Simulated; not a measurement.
## SCF questions for NiO

The cell (2 atoms) is NiO as an experimental structure (space group Fm-3m). Source: COD entry 1010093; it may be a high-temperature, high-pressure or metastable form.

```xyz
2
Lattice="0.0000 2.0842 2.0842 2.0842 0.0000 2.0842 2.0842 2.0842 0.0000" Properties=species:S:1:pos:R:3 pbc="T T T"
Ni    2.0842    2.0842    2.0842
O     0.0000    0.0000    0.0000
```

Site labels below count the atoms in this order, from 1.

Method: DFT, PBEsol+U, PAW, plane waves, scalar-relativistic (development build ahead of 0.2.0).

```json
{"Hubbard term (Dudarev form)": "U − J = 6.2 eV on Ni d, on Löwdin-orthonormalised all-electron atomic orbitals", "Plane-wave cutoff": "420 eV", "k-point mesh": "8×8×8 (Γ-centred)", "Occupations": "Fermi–Dirac smearing, 0.02 eV", "Valence electrons": "24", "Spin": "collinear, starting moments Ni1 2.00 μB"}
```

Moments by site are taken inside atomic spheres; the rest lies between them.

The starting density is a sum of atomic densities. β is the mixing step of the charge; the magnetisation has a step of its own, which the program sets unless it is named.

A static U favours moments and orbital order; the result depends on U and need not be the measured state. With one magnetic atom in the cell its copies can only be parallel; orders in a larger cell may lie lower. Only one magnetic start was run, with no search, so the state need not be the lowest.

Default run: converged in 12 iterations, spin-polarised, site moments Ni1 1.71, O2 0.22 μB, total 2.00 μB per cell, a gap of 1.98 eV on the k-mesh. The search for lower states is off, and runs that name a mixer don't switch to direct minimisation.

Task: What happens with iteration limit 10?

Result: Not converged after 10 iterations. The run is cut off after 10 iterations, too early to settle (residual 3.2e+01 eV at the start, 2.3e-07 eV at the end).

Task: Outcome with Fermi–Dirac width 0.001 eV, no switch to direct minimisation (limit 70 iterations)?

Result: Converged in 12 iterations: free energy unchanged, zero-width estimate unchanged.

Task: Change to 1 band beyond the filled ones (limit 70 iterations). Does it converge, and to what?

Result: Converged in 11 iterations: the same free energy.

Task: Outcome with one k-point (Gamma), no switch to direct minimisation (limit 70 iterations)?

Result: Converged in 32 iterations: free energy shifted by +4251 meV/atom, pressure 18.7 GPa against 4.8, moments Ni1 1.39, O2 0.44 μB against Ni1 1.71, O2 0.22.

Task: Outcome with Anderson, β 0.5, backtracking line search (limit 70 iterations)?

Result: Converged in 15 iterations: the same free energy.

Task: Rank these settings by the iterations they needed, fewest first.
A. default SCF settings
B. 1 band beyond the filled ones
C. linear mixing, β 0.3, no preconditioner
D. Broyden, β 0.4, magnetisation mixing 2.0

Result: B (11), A (12), D (15), C (33).

Cost: 8 timed runs behind this (inputs of 2 atoms; 1 unconverged or failed) lasted 0.78 to 2.2 s of wall time each (median 1.4 s), on 2 threads of Intel Xeon 6975P-C (Granite Rapids). Launch command: `dft run input.yaml --threads 2 --pin off --max-ram 5120MiB --backend cpu --events-out ev --progress --plain --runs-dir out`. The hosts were shared with other jobs, which can slow a run.
